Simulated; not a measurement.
The system is Si.

```
CELL_PARAMETERS angstrom
3.83132 0.00000 0.00000
-1.91566 3.31802 0.00000
0.00000 0.00000 6.33262
ATOMIC_POSITIONS crystal
Si 0.66667 0.33333 0.93699
Si 0.33333 0.66667 0.43699
Si 0.66667 0.33333 0.56301
Si 0.33333 0.66667 0.06301
```

This isn't the form of Si at room conditions, which is diamond.

```yaml
Program: an electronic-structure code
Task: relaxation of cell and atoms
Functional: RPBE
Dispersion: D4
Potentials_or_basis: built-in PAW
Cutoff: "420 eV (not typed: the program's choice for these potentials)"
k_mesh: 8 × 8 × 4
Occupations: fermi-dirac, width 0.05 eV
Spin: no spin polarisation
```

At the start: volume 20.13 Å³/atom.

**Question.** How do energy, volume and symmetry change on relaxing?

**Answer.** It ends after 5 steps and the volume is 19.53 Å³/atom (-2.9 %); space group P6_3/mmc (No. 194, to 0.05 Å).

Step by step:
```csv
step,energy change (eV),largest force (eV/Å),volume (Å³)
1,0.0000,0.0027,80.50
2,-0.0195,0.0002,78.69
3,-0.0208,0.0024,78.10
4,-0.0208,0.0009,78.13
5,-0.0205,0.0009,78.13
```

Final structure:
```
CELL_PARAMETERS angstrom
3.79339 0.00000 0.00000
-1.89670 3.28518 0.00000
0.00000 0.00000 6.26964
ATOMIC_POSITIONS crystal
Si 0.66667 0.33333 0.93694
Si 0.33333 0.66667 0.43694
Si 0.66667 0.33333 0.56306
Si 0.33333 0.66667 0.06306
```

Caveat: the plane-wave basis is chosen anew once the cell has moved, so the energies of steps on either side of that aren't comparable; the PAW data sets come from PBE, with cores solved anew for the run's functional, which leaves a small shift of forces and pressure.

Time and hardware: a run of the RPBE+D4 cell relaxation behind this (4 atoms in its input) took 7.9 s (wall time) on one thread of Intel Xeon at 2.3 GHz, with a peak memory of 0.37 GiB. Launch command: `dft run input.yaml --threads 1 --pin off --max-ram 3584MiB --backend cpu --events-out ev --progress --plain --runs-dir out`. The host was shared with other jobs. The program was a development build.
